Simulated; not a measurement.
# Lu₂SiO₅ — 176Lu nuclear quadrupole resonance

Cell: an entry of the Crystallography Open Database (COD), ions relaxed with PBE at fixed cell.

```cif
data_Lu2SiO5
_symmetry_space_group_name_H-M 'P2_1/c'
_symmetry_Int_Tables_number 14
_cell_length_a 8.9870
_cell_length_b 6.7060
_cell_length_c 6.5951
_cell_angle_alpha 90.000
_cell_angle_beta 104.180
_cell_angle_gamma 90.000
loop_
_atom_site_label
_atom_site_type_symbol
_atom_site_symmetry_multiplicity
_atom_site_Wyckoff_symbol
_atom_site_fract_x
_atom_site_fract_y
_atom_site_fract_z
Lu1 Lu 4 e 0.5299 0.6226 0.2306
Lu5 Lu 4 e 0.1355 0.1398 0.4655
Si Si 4 e 0.2010 0.5939 0.4843
O13 O 4 e 0.1035 0.7935 0.4903
O17 O 4 e 0.2115 0.4345 0.6810
O21 O 4 e 0.3866 0.6410 0.5117
O25 O 4 e 0.1304 0.4407 0.2929
O29 O 4 e 0.3887 0.3806 0.0692
```

One atom of each set is listed.

Method: Kohn–Sham DFT, PBE, plane waves and PAW, scalar-relativistic, 420 eV cutoff, Γ-centred 3×4×4 k-points, Fermi–Dirac smearing 0.02 eV.

176Lu: I = 7, Q = 4970 mb (year-2017 value). Static lattice, zero field.

Q: Predict the zero-field 176Lu lines of each site.

A: The lines follow from diagonalising the quadrupole Hamiltonian. At large η the states mix, and weaker lines appear at sums of the main ones; lines under 5 % of the strongest are left out.

```json
{"site": "Lu1", "atoms": "4", "V_zz (10²¹ V/m²)": "-27.0", "C_Q (MHz)": "-3249", "η": "0.20", "line frequencies (MHz)": "0.00325, 0.175, 3.82, 4.17, 33.8, 37.9, 71.6, 98.0, 110.2, 114.4, 132.0, 144.0, 148.1, 165.8, 182.3, 182.4, 186.4, 186.6, 239.4, 239.4, 239.6, 239.6, 293.5, 293.5, 347.2"}
{"site": "Lu5", "atoms": "4", "V_zz (10²¹ V/m²)": "-19.86", "C_Q (MHz)": "-2386", "η": "0.99", "line frequencies (MHz)": "0.00597, 0.00692, 0.339, 0.386, 6.57, 7.23, 45.0, 47.5, 92.6, 120.6, 123.9, 127.8, 130.4, 168.1, 168.9, 175.4, 175.5, 189.4, 189.8, 191.9, 192.2, 196.7, 197.1, 198.5, 198.8, 235.9, 236.2, 238.0, 238.4"}
```

Q: And for Lu-175 (I = 7/2, Q = 3490 mb) on Lu1?

A: C_Q scales with Q to -2282 MHz, with lines at 184.3, 319.6, 487.0 MHz.

At this cell the principal stresses reach 5 GPa in size with PBE, which can matter for small gradients. Without spin–orbit coupling the gradients at and beside Lu can be off by some per cent, at some sites by more.

The relaxation (6 steps) took 3.3 min of wall time (13 min of CPU time) and 2.7 GiB at its peak, on 4 threads of Intel Xeon 6975P-C (Granite Rapids) (x86_64; 4 cores open to the job, memory cap 8.0 GiB, no GPU), a shared host with a load of 0.5 a core.
